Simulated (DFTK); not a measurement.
# BeTe (F-43m) in DFTK: a series of runs

The runs below take BeTe through band structure, equation of state, single point, with BJ06, RPBE, BLYP, r2SCAN.

Everything below comes from runs of DFTK 0.8.2. Logs are shortened: lines on timing, memory, paths and dates and some standing lists are left out, and cuts for length are marked.

**1. Starting point**

The structure is cubic, space group F-43m (No. 216). The conventional cell has a = 5.540 Å, b = 5.540 Å, c = 5.540 Å, α = 90.00°, β = 90.00°, γ = 90.00°. Te (site symmetry -43m) is surrounded by 4 Be at 2.40 Å. Around Be (site symmetry -43m) lie 4 Te at 2.40 Å.

**2. Band structure, BJ06**

Contents of run.jl:

```julia
using DFTK
using PseudoPotentialData
using Unitful, UnitfulAtomic
using LinearAlgebra, Printf
include("save.jl")
disable_threading()

# lattice vectors are the columns
lattice = austrip(1u"Å") * [           0.0           2.77           2.77;
                     2.77            0.0           2.77;
                     2.77           2.77            0.0]
symbols   = [:Te, :Be]
positions = [[0.75, 0.75, 0.75],
             [0.0, 0.0, 0.0]]
pseudopotentials = PseudoFamily("cp2k.nc.sr.pbe.v0_1.largecore.gth")
elements = Dict(s => ElementPsp(s, pseudopotentials) for s in unique(symbols))
atoms    = [elements[s] for s in symbols]

build_model(lattice, positions; symmetries=true) =
    model_DFT(lattice, atoms, positions;
              functionals=[:mgga_x_tb09, :lda_c_pw],
              temperature=austrip(0.05u"eV"),
              smearing=Smearing.FermiDirac(),
              symmetries)
Ecut  = 48.0  # hartree
kgrid = [6, 6, 6]
tol   = 1e-6
to_GPa = ustrip(uconvert(u"GPa", 1u"hartree/bohr^3"))

model = build_model(lattice, positions)
basis = PlaneWaveBasis(model; Ecut, kgrid)
display(basis)
scfres = self_consistent_field(basis;
                               tol,
                               nbandsalg=AdaptiveBands(model; n_bands_converge=10),
                               solver=ScfAndersonSolver())
display(scfres.energies)
@printf "Fermi level: %.6f eV\n" ustrip(auconvert(u"eV", something(scfres.εF, NaN)))
println("Levels at the first k-point (eV): ", round.(ustrip.(auconvert.(u"eV", scfres.eigenvalues[1][1:scfres.n_bands_converge])); digits=4))
save_scf!(scfres)

points = Dict("G" => [0.0, 0.0, 0.0], "K" => [0.375, 0.375, 0.75], "L" => [0.5, 0.5, 0.5], "U" => [0.625, 0.25, 0.625], "W" => [0.5, 0.25, 0.75], "X" => [0.5, 0.0, 0.5])
segments = [("G", "X", 7), ("X", "W", 4), ("W", "K", 3), ("K", "G", 7), ("G", "L", 6), ("L", "U", 4), ("U", "W", 3), ("W", "L", 5), ("L", "K", 4), ("U", "X", 3)]
kcoords = vcat([[points[a] + t * (points[b] - points[a]) for t in range(0, 1, n)] for (a, b, n) in segments]...)
bands = compute_bands(scfres, ExplicitKpoints(kcoords); n_bands=12, tol=1e-5)
for (k, ε) in zip(bands.basis.kpoints, bands.eigenvalues)
    @printf "%d %8.4f %8.4f %8.4f " k.spin k.coordinate...
    println(join([@sprintf("%9.4f", e) for e in ustrip.(auconvert.(u"eV", ε .- scfres.εF))]))
end
results["band_energies"] = rows(bands.eigenvalues); results["band_kpoints"] = rows(kcoords)
```

Potentials or basis: cp2k.nc.sr.pbe.v0_1.largecore.gth (PBE, GTH).

Launch:

```console
> julia --threads=1 run.jl  # save.jl only writes the numbers to a file and isn't shown; printed stress counts tension as positive; times include loading and compiling
```

The log of the run:

```text
PlaneWaveBasis discretization:

    Ecut                 : 48.0 Ha
    fft_size             : (50, 50, 50), 125000 total points
    kgrid                : MonkhorstPack([6, 6, 6])
    num.   red. kpoints  : 216
    num. irred. kpoints  : 22

    Discretized Model(mgga_x_tb09+lda_c_pw, 3D):
        lattice (in Bohr)    : [0         , 5.23454   , 5.23454   ]
                               [5.23454   , 0         , 5.23454   ]
                               [5.23454   , 5.23454   , 0         ]
        unit cell volume     : 286.86 Bohr³

        atoms                : BeTe
        pseudopot. family    : PseudoFamily("cp2k.nc.sr.pbe.v0_1.largecore.gth")

        num. electrons       : 10
        spin polarization    : none
        temperature          : 0.0018375 Ha
        smearing             : DFTK.Smearing.FermiDirac()

        terms                : Kinetic()
                               AtomicLocal()
                               AtomicNonlocal()
                               Ewald(nothing)
                               PspCorrection()
                               Hartree()
                               Xc(mgga_x_tb09, lda_c_pw)
                               Entropy()
n     Energy            log10(ΔE)   log10(Δρ)   log10(Δτ)   Diag   Δtime
---   ---------------   ---------   ---------   ---------   ----   ------
  1   -18.12184643312                    0.13        0.83    4.8    7.65s
  2   -18.36368400488       -0.62       -0.51        0.45    3.6    6.45s
  3   -18.33004802990   +   -1.47       -1.18       -0.39    3.7    6.97s
┌ Warning: Exchange-correlation term: the kinetic energy density τ is smaller than the von Weizsäcker kinetic energy density τ_W somewhere. This can lead to unphysical results. This can be caused by pseudopotentials without a non-linear core correction for τ, a too small Ecut value or an unphysical initial guess for τ. This message is only logged once.
└ @ DFTK xc.jl:436
  4   -18.33228112544       -2.65       -1.77        8.29    2.0    4.92s
  5   -18.33112733361   +   -2.94       -2.33       -1.89    1.0    4.07s
  6   -18.33096836566   +   -3.80       -3.25       -3.26    2.3    5.45s
  7   -18.33091849833   +   -4.30       -3.66       -2.84    3.0    5.30s
  8   -18.33088383768   +   -4.46       -4.52       -4.23    1.9    4.69s
  9   -18.33088586902       -5.69       -4.83       -3.97    2.7    5.91s
 10   -18.33088552657   +   -6.47       -5.64       -4.79    1.9    4.48s
 11   -18.33088556204       -7.45       -6.21       -5.46    3.1    5.23s
Energy breakdown (in Ha):
    Kinetic             14.4325740
    AtomicLocal         -24.7838935
    AtomicNonlocal      0.2866182
    Ewald               -13.2249291
    PspCorrection       1.3435635
    Hartree             4.1373040
    Xc                  -0.5221226
    Entropy             -0.0000000

    total               -18.330885562043
Fermi level: 2.986551 eV
Levels at the first k-point (eV): [-97.7673, -10.5232, 1.9432, 1.9432, 1.9432, 5.8127, 5.8127, 5.8127, 6.753, 11.118]
1   0.0000   0.0000   0.0000 -100.7539 -13.5097  -1.0434  -1.0434  -1.0434   2.8261   2.8261   2.8261   3.7664   8.1315   9.4509   9.4509
1   0.0833   0.0000   0.0833 -100.7641 -13.4151  -1.5583  -1.3933  -1.3933   2.6182   3.3261   3.3261   4.3270   7.9032   8.6202   9.5755
1   0.1667   0.0000   0.1667 -100.7497 -13.1387  -2.6655  -2.1018  -2.1018   2.2138   4.4751   4.4751   4.7298   7.1978   9.4000   9.9491
1   0.2500   0.0000   0.2500 -100.7832 -12.7082  -3.8989  -2.8010  -2.8010   1.7797   3.7037   5.8804   5.8804   8.4351  10.5414  10.5720
1   0.3333   0.0000   0.3333 -100.7586 -12.1866  -5.0446  -3.3486  -3.3486   1.4074   2.6788   7.3677   7.3677   9.9719  11.4432  11.7632
1   0.4167   0.0000   0.4167 -100.6696 -11.7083  -5.9146  -3.6913  -3.6913   1.1441   2.0565   8.7885   8.7885  11.0721  12.5537  12.7520
[... 38 lines left out ...]
1   0.5625   0.1250   0.5625 -100.6631 -11.4921  -6.1475  -4.3314  -3.6964   1.4148   2.5416   8.8516   9.0375  10.3508  11.4078  12.8352
1   0.5000   0.0000   0.5000 -100.7335 -11.5001  -6.2582  -3.8076  -3.8076   1.0434   1.8555   9.5647   9.5647  11.4721  13.0028  13.0028
```

It took 95 s on 1 thread of Intel Xeon Platinum 8375C at 2.90GHz (Ice Lake), shared host; peak memory 1.8 GiB.

What came out:

| Property | Result |
| --- | --- |
| Band gap on the k mesh | 2.09 eV, indirect (least direct gap 3.87 eV) |
| Band gap along the path | 2.09 eV, indirect (least direct gap 3.87 eV) |

Levels at the corners of the path, in eV from the valence-band top:
```csv
point,band 3,band 4,band 5,band 6,band 7,band 8
Γ,0.00,0.00,0.00,3.87,3.87,3.87
X,-5.21,-2.76,-2.76,2.09,2.90,10.61
W,-4.61,-3.89,-3.37,5.47,5.74,6.12
K,-4.82,-4.08,-2.33,2.90,5.60,8.52
Γ,0.00,0.00,0.00,3.87,3.87,3.87
L,-5.72,-1.17,-1.17,3.68,4.80,4.80
U,-4.82,-4.08,-2.33,2.90,5.60,8.52
W,-4.61,-3.89,-3.37,5.47,5.74,6.12
L,-5.72,-1.17,-1.17,3.68,4.80,4.80
K,-4.82,-4.08,-2.33,2.90,5.60,8.52
U,-4.82,-4.08,-2.33,2.90,5.60,8.52
X,-5.21,-2.76,-2.76,2.09,2.90,10.61
```

Caveat: the program leaves the constant c of mgga_x_tb09 at 1, so the potential is Becke-Johnson's (BJ06) and not Tran and Blaha's, with levels but no total energy; the cutoff is short for these potentials, so energies and forces aren't converged, fitted volumes are rough and the log's stress (off by 3 to 10 GPa or more in trials) isn't used; the program warned that the kinetic-energy density falls under its von Weizsäcker bound, which can give unphysical results; the potentials were made for another functional, which shifts forces and pressure; spin-orbit coupling is left out, which moves the levels of the heavy elements.

**3. Equation of state, RPBE**

Contents of run.jl:

```julia
using DFTK
using PseudoPotentialData
using Unitful, UnitfulAtomic
using LinearAlgebra, Printf
using AtomsBase
include("save.jl")
disable_threading()

cell = [[0.0, 2.77, 2.77],
        [2.77, 0.0, 2.77],
        [2.77, 2.77, 0.0]]u"Å"
system = periodic_system([:Te => [0.75, 0.75, 0.75],
                          :Be => [0.0, 0.0, 0.0]],
                         cell; fractional=true)
lattice   = austrip.(hcat(cell_vectors(system)...))
symbols   = atomic_symbol(system, :) .|> Symbol
positions = [lattice \ austrip.(position(system, i)) for i in 1:length(system)]
pseudopotentials = Dict(:Be => "Be.upf", :Te => "Te.upf")
elements = Dict(s => ElementPsp(s, pseudopotentials; rcut=10.0) for s in unique(symbols))
atoms    = [elements[s] for s in symbols]

build_model(lattice, positions; symmetries=true) =
    model_DFT(lattice, atoms, positions;
              functionals=[:gga_x_rpbe, :gga_c_pbe],
              temperature=austrip(0.05u"eV"),
              smearing=Smearing.FermiDirac(),
              symmetries)
Ecut  = 30.0  # hartree
kgrid = [6, 6, 6]
tol   = 1e-6
to_GPa = ustrip(uconvert(u"GPa", 1u"hartree/bohr^3"))

results["points"] = []
for scale in [0.94, 0.96, 0.98, 1.0, 1.02, 1.04, 1.06]
    println("\n=== scale = ", scale)
    model = build_model(cbrt(scale) * lattice, positions)
    basis = PlaneWaveBasis(model; Ecut, kgrid)
    t0 = time()
    scfres = self_consistent_field(basis;
                                   tol,
                                   nbandsalg=AdaptiveBands(model; n_bands_converge=15))
    seconds = time() - t0
    @printf "SCF: %d iterations, %.1f s\n" scfres.n_iter seconds
    forces = compute_forces_cart(scfres)
    stress = compute_stresses_cart(scfres)
    @printf "V = %.5f Å^3  F = %.8f Ha  max force = %.5f eV/Å  p = %.4f GPa\n" ustrip(auconvert(u"Å^3", model.unit_cell_volume)) scfres.energies.total ustrip(auconvert(u"eV/Å", maximum(norm, forces))) (-tr(stress) / 3 * to_GPa)
    push!(results["points"], save_scf!(scfres; forces, stress, d=Dict{String,Any}("seconds" => seconds, "n_matvec" => get(scfres, :n_matvec, 0))))
end

# third-order Birch-Murnaghan fit in x = V^(-2/3)
V = [0.94, 0.96, 0.98, 1.0, 1.02, 1.04, 1.06] * abs(det(lattice))
E = [p["total"] for p in results["points"]]
x = V .^ (-2 / 3)
c = [x .^ 0 x x .^ 2 x .^ 3] \ E
Δ = c[3]^2 - 3c[2] * c[4]
if Δ > 0
    x0 = (-c[3] + sqrt(Δ)) / 3c[4]
    B0 = 4 / 9 * x0^(7 / 2) * (2c[3] + 6c[4] * x0)
    @printf "V0 = %.4f Å^3  B0 = %.2f GPa\n" ustrip(auconvert(u"Å^3", x0^(-3 / 2))) B0 * to_GPa
end
```

Potentials or basis: SPMS 1.0 (PBE).

Launch:

```console
> julia --threads=1 run.jl  # save.jl only writes the numbers to a file and isn't shown; printed stress counts tension as positive; times include loading and compiling
```

Run time: 7 min. Hardware: 1 thread of Intel Xeon Platinum 8375C at 2.90GHz (Ice Lake), shared host; peak memory 1.6 GiB.

The run converged. Its results:

```yaml
Equilibrium_volume: "23.52 Å³/atom (rough: see the caveat)"
Bulk_modulus: 53 GPa (rough)
```

Energy against volume, from the lowest point:
| volume (Å³/atom) | energy (meV/atom) |
| --- | --- |
| 19.979 | 106.66 |
| 20.404 | 77.94 |
| 20.829 | 54.14 |
| 21.254 | 34.83 |
| 21.679 | 19.60 |
| 22.104 | 8.10 |
| 22.529 | 0.00 |

Caveat: the minimum lies near or beyond the end of the volumes run; the cutoff is short for these potentials, so energies and forces aren't converged, fitted volumes are rough and the log's stress (off by 3 to 10 GPa or more in trials) isn't used; the potentials were made for another functional, which shifts forces and pressure. The run has no spin-orbit coupling, so splittings on Te are missing.

**4. Single point, RPBE, 19.98 Å³/atom (volume scaled by 0.94)**

run.jl is that of step 3.

Launch:

```console
> julia --threads=1 run.jl  # one pass of the loop, scale = 0.94; save.jl only writes the numbers to a file and isn't shown; printed stress counts tension as positive; times include loading and compiling
```

It took 27 s on 1 thread of Intel Xeon Platinum 8375C at 2.90GHz (Ice Lake), shared host.

The run converged. Its results:

| Quantity | Value |
| --- | --- |
| Free energy | -3074.8320 eV |
| Band gap on the k mesh | 1.75 eV, indirect (least direct gap 3.54 eV) |

Caveat: the minimum lies near or beyond the end of the volumes run; the cutoff is short for these potentials, so energies and forces aren't converged, fitted volumes are rough and the log's stress (off by 3 to 10 GPa or more in trials) isn't used; the potentials were made for another functional, which shifts forces and pressure; spin-orbit coupling is left out, which moves the levels of the heavy elements.

**5. Single point, RPBE, 20.40 Å³/atom (volume scaled by 0.96)**

run.jl is that of step 4.

Launch:

```console
> julia --threads=1 run.jl  # one pass of the loop, scale = 0.96; save.jl only writes the numbers to a file and isn't shown; printed stress counts tension as positive; times include loading and compiling
```

Run time: 26 s. Hardware: 1 thread of Intel Xeon Platinum 8375C at 2.90GHz (Ice Lake), shared host.

It converged, with:

```
Free energy            : -3074.8894 eV
Band gap on the k mesh : 1.81 eV, indirect (least direct gap 3.57 eV)
```

Caveat: the minimum lies near or beyond the end of the volumes run; the cutoff is short for these potentials, so energies and forces aren't converged, fitted volumes are rough and the log's stress (off by 3 to 10 GPa or more in trials) isn't used; the potentials were made for another functional, which shifts forces and pressure; spin-orbit coupling is left out, which moves the levels of the heavy elements.

**6. Single point, RPBE, 20.83 Å³/atom (volume scaled by 0.98)**

run.jl is that of step 5.

Potentials or basis: SPMS 1.0 (PBE).

Launch:

```console
> julia --threads=1 run.jl  # one pass of the loop, scale = 0.98; save.jl only writes the numbers to a file and isn't shown; printed stress counts tension as positive; times include loading and compiling
```

Wall time 25 s (1 thread of Intel Xeon Platinum 8375C at 2.90GHz (Ice Lake), shared host).

The run converged. Its results:

```
Free energy            : -3074.9370 eV
Band gap on the k mesh : 1.87 eV, indirect (least direct gap 3.59 eV)
```

Caveat: the minimum lies near or beyond the end of the volumes run; the cutoff is short for these potentials, so energies and forces aren't converged, fitted volumes are rough and the log's stress (off by 3 to 10 GPa or more in trials) isn't used; the potentials were made for another functional, which shifts forces and pressure; spin-orbit coupling is left out, which moves the levels of the heavy elements.

**7. Single point, RPBE, 21.25 Å³/atom**

run.jl is that of step 6.

Launch:

```console
> julia --threads=1 run.jl  # one pass of the loop, scale = 1.0; save.jl only writes the numbers to a file and isn't shown; printed stress counts tension as positive; times include loading and compiling
```

Wall time 26 s (1 thread of Intel Xeon Platinum 8375C at 2.90GHz (Ice Lake), shared host).

It converged, with:

- Free energy: -3074.9756 eV
- Band gap on the k mesh: 1.93 eV, indirect (least direct gap 3.61 eV)

Caveat: the minimum lies near or beyond the end of the volumes run; the cutoff is short for these potentials, so energies and forces aren't converged, fitted volumes are rough and the log's stress (off by 3 to 10 GPa or more in trials) isn't used; the potentials were made for another functional, which shifts forces and pressure; spin-orbit coupling is left out, which moves the levels of the heavy elements.

**8. Single point, RPBE, 21.68 Å³/atom (volume scaled by 1.02)**

run.jl is that of step 7.

Launch:

```console
> julia --threads=1 run.jl  # one pass of the loop, scale = 1.02; save.jl only writes the numbers to a file and isn't shown; printed stress counts tension as positive; times include loading and compiling
```

Run time: 26 s. Hardware: 1 thread of Intel Xeon Platinum 8375C at 2.90GHz (Ice Lake), shared host.

It converged, with:

```
Free energy            : -3075.0061 eV
Band gap on the k mesh : 1.98 eV, indirect (least direct gap 3.63 eV)
```

Caveat: the minimum lies near or beyond the end of the volumes run; the cutoff is short for these potentials, so energies and forces aren't converged, fitted volumes are rough and the log's stress (off by 3 to 10 GPa or more in trials) isn't used; the potentials were made for another functional, which shifts forces and pressure; spin-orbit coupling is left out, which moves the levels of the heavy elements.

**9. Single point, RPBE, 22.10 Å³/atom (volume scaled by 1.04)**

run.jl is that of step 8.

Potentials or basis: SPMS 1.0 (PBE).

Launch:

```console
> julia --threads=1 run.jl  # one pass of the loop, scale = 1.04; save.jl only writes the numbers to a file and isn't shown; printed stress counts tension as positive; times include loading and compiling
```

It took 26 s on 1 thread of Intel Xeon Platinum 8375C at 2.90GHz (Ice Lake), shared host.

It converged, with:

```yaml
Free_energy: -3075.0291 eV
Band_gap_on_the_k_mesh: 2.03 eV, indirect (least direct gap 3.64 eV)
```

Caveat: the minimum lies near or beyond the end of the volumes run; the cutoff is short for these potentials, so energies and forces aren't converged, fitted volumes are rough and the log's stress (off by 3 to 10 GPa or more in trials) isn't used; the potentials were made for another functional, which shifts forces and pressure; spin-orbit coupling is left out, which moves the levels of the heavy elements.

**10. Single point, RPBE, 22.53 Å³/atom (volume scaled by 1.06)**

run.jl is that of step 9.

Launch:

```console
> julia --threads=1 run.jl  # one pass of the loop, scale = 1.06; save.jl only writes the numbers to a file and isn't shown; printed stress counts tension as positive; times include loading and compiling
```

Run time: 26 s. Hardware: 1 thread of Intel Xeon Platinum 8375C at 2.90GHz (Ice Lake), shared host.

Results (log left out):

| Property | Result |
| --- | --- |
| Free energy | -3075.0453 eV |
| Band gap on the k mesh | 2.08 eV, indirect (least direct gap 3.66 eV) |

Caveat: the minimum lies near or beyond the end of the volumes run; the cutoff is short for these potentials, so energies and forces aren't converged, fitted volumes are rough and the log's stress (off by 3 to 10 GPa or more in trials) isn't used; the potentials were made for another functional, which shifts forces and pressure; spin-orbit coupling is left out, which moves the levels of the heavy elements.

(Continued in part 2 of 2.)
